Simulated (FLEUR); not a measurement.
SmS under changes of volume

One of the cells (25.412 Å³/atom); the others are scaled copies at fixed shape and fractional positions:

```
CELL_PARAMETERS angstrom
0.00000 2.94000 2.94000
2.94000 0.00000 2.94000
2.94000 2.94000 0.00000
ATOMIC_POSITIONS crystal
Sm 0.50000 0.50000 0.50000
S 0.00000 0.00000 0.00000
```

```yaml
Program: FLEUR MaX-R8.1 (later development tree)
Functional: LDA
Potentials_or_basis: all-electron
Basis: FLAPW
Kmax: 4.58 1/bohr
k_mesh: 8 × 8 × 8
Occupations: fermi-dirac, width 0.05 eV
Spin: collinear spin, ferromagnetic start
Starting_moments: "[5.001, 0.0] μB"
```

```csv
volume (Å³/atom),energy over the lowest point (meV/atom),moment (μB per cell)
23.887,0.00,5.88
24.396,15.29,5.88
25.412,54.79,5.91
26.429,103.51,5.94
26.937,?,?
```

What does the run at 26.937 Å³/atom give?

Energy over the lowest point 130.71 meV/atom; moment 5.95 μB per cell.

Worked out: A Birch-Murnaghan fit of order 2 (a polynomial in V^(-2/3)) to the other rows has no minimum within the range. It gives 130.82 meV/atom at 26.937 Å³/atom, against the run's 130.71. A straight line through the other rows of the moment, of slope 0.025 μB per Å³/atom, extrapolates to 5.95 μB, against the run's 5.95.

Energies are extrapolated to zero smearing.

Caveats: the magnetic or orbital state may not be the lowest; without U or exact exchange the f levels are misplaced, which can close gaps and shift moments and volumes.

Run times: 5 timed runs behind this (LDA equation of state; inputs of 2 atoms) needed 4.6 to 5.6 min of wall time each (median 5 min), on one thread of AMD EPYC 7R43 (Zen 3). Launch command: `inpgen -f crystal.txt -profile fastHighL; fleur_MPI`. The hosts were shared, so the times are rough.
